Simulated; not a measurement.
## Ta2Si: energy from the work of forces and stress

```yaml
crystal:
  lattice:
    - [-3.08776, 3.08776, 2.52364]
    - [3.08776, -3.08776, 2.52364]
    - [3.08776, 3.08776, -2.52364]
  atoms:
    - { symbol: Ta, position: [0.66359, 0.83641, 0.50000] }
    - { symbol: Ta, position: [0.83641, 0.33641, 0.17281] }
    - { symbol: Ta, position: [0.33641, 0.16359, 0.50000] }
    - { symbol: Ta, position: [0.16359, 0.66359, 0.82719] }
    - { symbol: Si, position: [0.25000, 0.25000, 0.00000] }
    - { symbol: Si, position: [0.75000, 0.75000, 0.00000] }
```

Computed with DFT PBE, scalar-relativistic, plane waves, PAW.

Plane waves to 420 eV, a k mesh through Γ of 10×10×10 on the computed 6-atom cell and Gaussian smearing (0.10 eV); no spin polarisation.

At the start the stress (GPa, compression positive, xx yy zz yz xz xy) is 2.50 2.50 3.35 0.00 0.00 0.00 and the forces (eV/Å) are Ta1 (0.05, -0.05, 0.00); Ta2 (0.05, 0.05, 0.00); Ta3 (-0.05, 0.05, 0.00); Ta4 (-0.05, -0.05, 0.00); Si5 (0.00, 0.00, 0.00); Si6 (0.00, 0.00, 0.00). Each variant moves atoms by u and then strains the cell by ε, so an atom ends at (r + u)(1 + ε); shears are tensor components, each standing twice in ε. The starting volume is 96.24 Å³.

Variant 1: strain (xx yy zz yz xz xy, %) 3.55 3.55 -2.45 0.00 0.00 0.00, moves (Å) Ta1 (-0.052, 0.052, 0.000); Ta2 (-0.052, -0.052, 0.000); Ta3 (0.052, -0.052, 0.000); Ta4 (0.052, 0.052, 0.000). There the stress is -9.03 -9.03 5.74 0.00 0.00 0.00 GPa and the forces (eV/Å) are Ta1 (0.92, -0.92, 0.00); Ta2 (0.92, 0.92, 0.00); Ta3 (-0.92, 0.92, 0.00); Ta4 (-0.92, -0.92, 0.00); Si5 (0.00, 0.00, 0.00); Si6 (0.00, 0.00, 0.00).

Variant 2: strain (xx yy zz yz xz xy, %) 0.85 0.85 2.35 0.00 0.00 0.00, moves (Å) Ta1 (-0.087, 0.087, 0.000); Ta2 (-0.087, -0.087, 0.000); Ta3 (0.087, -0.087, 0.000); Ta4 (0.087, 0.087, 0.000). There the stress is -2.80 -2.80 -0.51 0.00 0.00 0.00 GPa and the forces (eV/Å) are Ta1 (1.27, -1.27, 0.00); Ta2 (1.27, 1.27, 0.00); Ta3 (-1.27, 1.27, 0.00); Ta4 (-1.27, -1.27, 0.00); Si5 (0.00, 0.00, 0.00); Si6 (0.00, 0.00, 0.00).

Variant 3: strain (xx yy zz yz xz xy, %) 0.91 0.91 2.41 0.00 0.00 0.00, moves (Å) Ta1 (0.066, -0.066, 0.079); Ta2 (0.066, 0.066, -0.079); Ta3 (-0.066, 0.066, 0.079); Ta4 (-0.066, -0.066, -0.079). There the stress is -3.89 -3.89 -5.44 0.00 0.00 0.00 GPa and the forces (eV/Å) are Ta1 (-1.05, 1.05, -1.15); Ta2 (-1.05, -1.05, 1.15); Ta3 (1.05, -1.05, -1.15); Ta4 (1.05, 1.05, 1.15); Si5 (0.00, 0.00, 0.00); Si6 (0.00, 0.00, 0.00).

Variant 4: strain (xx yy zz yz xz xy, %) 5.75 5.75 -3.25 0.00 0.00 0.00, moves (Å) Ta1 (-0.087, 0.087, 0.000); Ta2 (-0.087, -0.087, 0.000); Ta3 (0.087, -0.087, 0.000); Ta4 (0.087, 0.087, 0.000). There the stress is -14.34 -14.34 6.87 0.00 0.00 0.00 GPa and the forces (eV/Å) are Ta1 (1.36, -1.36, 0.00); Ta2 (1.36, 1.36, 0.00); Ta3 (-1.36, 1.36, 0.00); Ta4 (-1.36, -1.36, 0.00); Si5 (0.00, 0.00, 0.00); Si6 (0.00, 0.00, 0.00).

**Question.** Estimate each change of free energy from forces and stresses by the trapezoid rule along the path (r + tu)(1 + tε), t from 0 to 1, and compare with the computed change.

**Answer.** The derivative of the energy along the path is −F·u(1 + tε) for the atoms and −V σ(1 + tε)⁻¹ : ε for the cell, with F, σ and V taken at t (σ positive in compression; 1 eV/Å³ = 160.2 GPa). Averaging t = 0 and t = 1 gives, in meV per atom:
```tsv
variant	work on atoms	work on cell	sum	computed
1	34.9	35.2	70.1	72.7
2	76.8	-3.0	73.8	84.2
3	75.6	4.0	79.6	87.0
4	86.1	88.0	174.1	186.9
```

The rule is exact for a quadratic energy surface and overshoots a term ct³ by c/2, so the difference between the last two columns measures the net anharmonic part along the path (terms of opposite sign can cancel, and the finite basis adds a little): 4 to 12 % here.

Spin–orbit coupling is left out, which can shift energies with elements as heavy as these.

Cost: 5 timed runs behind this (PBE single point; inputs of 6 atoms) needed 18 to 41 s of wall time each (median 19 s), on one thread of AMD EPYC 7571 (where recorded). Launch command of the longest: `dft run input.yaml --threads 1 --pin off --max-ram 2560MiB --backend cpu --events-out ev --progress --plain --runs-dir out`. Some hosts were shared, so the times are rough. The program was a development build.
